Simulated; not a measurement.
How far is PAW off for HgBr?

```
CELL_PARAMETERS angstrom
-2.28340 2.28340 5.56000
2.28340 -2.28340 5.56000
2.28340 2.28340 -5.56000
ATOMIC_POSITIONS crystal
Hg 0.10800 0.10800 0.00000
Hg 0.89200 0.89200 0.00000
Br 0.35800 0.35800 0.00000
Br 0.64200 0.64200 0.00000
```

Atom numbers follow the list: Hg1, Hg2, Br3, Br4.

Conventional cell: a = 4.567 Å, b = 4.567 Å, c = 11.120 Å, α = 90.00°, β = 90.00°, γ = 90.00°. Around Br (atom 3) lie 1 Hg at 2.78 Å and 1 Br at 3.16 Å.

The geometry is COD entry 1011070, unchecked; take it as a test cell. It is an old determination, and later ones may differ. The listed cell was then made from it by scaling, straining or moving an atom.

No spin–orbit coupling, which matters for the heavy atoms here.

Methods: DFT, PBEsol, PAW with the program's default frozen-core files, scalar-relativistic; DFT, PBEsol, all-electron PAW with datasets made for the crystal, scalar-relativistic; DFT, PBEsol, all-electron LAPW, scalar-relativistic.

For PAW: a Γ-centred 7×7×7 k mesh, Fermi–Dirac smearing of 0.02 eV, cutoff 420 eV, no spin polarisation; the PAW files were made with PBE, and the program remakes their frozen cores for this functional. The crystal-made all-electron datasets (AE datasets) take a cutoff of 340 eV at this cell. LAPW targets a basis error of 1 meV/atom. The runs share mesh, smearing and spin set-up. Plane-wave (PAW) pressures include the program's estimate of the Pulay term.

Stress and pressure are positive in compression.

The change that made this cell: equal xx and yy strain of -2 %.

```csv
quantity,PAW,AE datasets,LAPW
pressure (GPa),1.00,1.01,1.01
stress xx (GPa),-0.57,-0.57,-0.57
stress zz (GPa),4.13,4.16,4.15
"force on Hg1, z (eV/Å)",3.312,3.321,3.318
"force on Br3, z (eV/Å)",-1.060,-1.061,-1.061
band gap (eV),1.195,1.198,1.198
```

PAW's pressure differs from the LAPW value by about 0.01 GPa or less.

Time and hardware: 3 timed runs behind this (inputs of 4 atoms) needed 12 s to 3.7 min of wall time each, on one thread of Arm Neoverse V2. Launch command: `dft run input.yaml --threads 1 --pin off --max-ram 4096MiB --backend cpu --events-out ev --progress --plain --runs-dir out`. The hosts were shared, so the times are rough. The program was a development build.
